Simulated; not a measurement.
TaSe2: experiment and calculation

**Measured values to compare with.**

From “Doping effects on charge density instability in non-centrosymmetric PbxTaSe2”, 2015, arxiv:1505.00748, for a bulk crystal of TaSe2 at 300 K: lattice constant c 12.7 Å.

How close the calculation comes is told below.

All numbers below come from DFT PBE+D3(BJ), scalar-relativistic, plane waves, PAW.

Settings: cutoff 420 eV, Γ-centred mesh 12×12×4 on the computed 6-atom cell, Gaussian smearing of 0.10 eV; no spin polarisation.

Relaxed structure, symmetry kept:

```xyz
6
Lattice="3.4253 0.0000 0.0000 -1.7127 2.9664 0.0000 0.0000 0.0000 12.3634" Properties=species:S:1:pos:R:3 pbc="T T T"
Ta    0.0000    0.0000    3.0909
Ta    0.0000    0.0000    9.2726
Se    0.0000    1.9776    1.4126
Se    1.7127    0.9888    7.5943
Se    0.0000    1.9776    4.7691
Se    1.7127    0.9888   10.9508
```

| Quantity | Value |
| --- | --- |
| Space group | P6_3/mmc (No. 194) |
| Volume per atom | 20.94 Å³ |
| Kohn–Sham band gap | none (metal) |
| Density of states at the Fermi level | 4.99 states/eV per cell |
| Löwdin character within 0.5 eV of the Fermi level | Ta 5d 67 %, Se 4p 27 % |
| Bader charges (e) | Ta (2 in the cell) 1.50, Se (4 in the cell) -0.75 |

Spin-orbit coupling is left out, which matters for the bands of heavy elements.

Measured lattice constant c of TaSe2: 12.7 Å (300 K; quoted in the paper above). This calculation gives 12.363 Å (-2.7 %). The measured value has few digits, which limits the comparison. The calculation is for 0 K without zero-point motion.

Cost: 1 run of about 3.1 core-minutes, on Intel Xeon Platinum 8259CL (Skylake/Cascade Lake) (shared hosts).